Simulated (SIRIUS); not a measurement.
**LiBr under changes of volume**

One of the cells (21.228 Å³/atom); the others are scaled copies at fixed shape and fractional positions:

```
Br Li
1.0
     0.00000    2.76887    2.76887
     2.76887    0.00000    2.76887
     2.76887    2.76887    0.00000
Br Li
1 1
Direct
  0.50000 0.50000 0.50000
  0.00000 0.00000 0.00000
```

```yaml
Program: SIRIUS 7.12.0
Functional: PBE
Potentials_or_basis: all-electron FP-LAPW
Cutoff: 167 eV
Basis: apw+lo standard
k_mesh: 8 × 8 × 8
Occupations: fermi-dirac, width 0.05 eV
Spin: no spin polarisation
```

```tsv
volume (Å³/atom)	energy over the lowest point (meV/atom)	gap on the mesh (eV)
19.563	7.43	5.22
19.979	?	?
20.395	0.66	5.03
21.228	0.00	4.86
21.644	1.51	4.78
22.060	4.20	4.70
```

Problem. What does the run at 19.979 Å³/atom give?

Solution. Energy over the lowest point 3.20 meV/atom; gap on the mesh 5.12 eV.

Worked out: A Birch-Murnaghan fit of order 3 (a polynomial in V^(-2/3)) to the other rows has its minimum at 20.91 Å³/atom with B0 = V·E''(V) = 26 GPa and B' = 4.4. It gives 3.21 meV/atom at 19.979 Å³/atom, against the run's 3.20. A straight line through the other rows of the gap, of slope -4.32 eV per unit of ln V (its deformation potential), gives 5.12 eV, against the run's 5.12.

Energies are extrapolated to zero smearing.

Spin-orbit coupling on Br is left out.

Timing: 6 timed runs behind this (PBE equation of state; inputs of 2 atoms) took 35 to 38 s of wall time each (median 37 s), on one thread of Arm Neoverse V1. The hosts were shared with other jobs, which can slow a run.
